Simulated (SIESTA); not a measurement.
LaTe:

```
La Te
1.0
     0.00000    3.21800    3.21800
     3.21800    0.00000    3.21800
     3.21800    3.21800    0.00000
La Te
1 1
Cartesian
  0.0000 0.0000 0.0000
  3.2180 3.2180 3.2180
```

| Item | Value |
| --- | --- |
| Program | SIESTA 5.4.2 |
| Task | single point |
| Functional | PBE |
| Potentials or basis | PseudoDojo 0.4 standard (PBE files) |
| Basis | DZP (energy shift 0.002 Ry; radii capped at 9.5 bohr) |
| Grid cutoff | 800 Ry |
| Energy shift | 0.002 Ry |
| k mesh | 7 × 7 × 7 |
| Occupations | fermi-dirac, width 0.05 eV |
| Spin | no spin polarisation |

On this cell: pressure 3.4 GPa; largest force zero by symmetry; band gap on the k mesh none (metal or under the smearing width).

The same run follows on a disturbed copy (atoms moved at random, drawn with an rms of 0.05 Å):

```
La Te
1.0
     0.00000    3.21800    3.21800
     3.21800    0.00000    3.21800
     3.21800    3.21800    0.00000
La Te
1 1
Direct
  0.99319 0.00874 0.00306
  0.48979 0.50318 0.50677
```

What changes?

The energy (extrapolated to zero smearing) moves by +1.4 meV/atom; pressure 3.5 GPa; largest force 0.185 eV/Å; band gap on the k mesh none (metal or under the smearing width).

Forces in eV/Å, atoms in the order of the input:
```
La  -0.038  0.006 -0.181
Te   0.037 -0.007  0.181
```

Caveats: semicore shells carry a single zeta, which can move pressures by several GPa and volumes by a few percent; the basis of atomic orbitals isn't converged, which shifts pressures, moduli and gaps.

Run times: two timed runs behind this (PBE single point; inputs of 2 atoms) took 42 s of wall time each, on one thread of Arm Neoverse V2. Launch command of the longer: `siesta LaTe.fdf > LaTe.out 2>&1`. The hosts were shared with other jobs, which can slow a run.
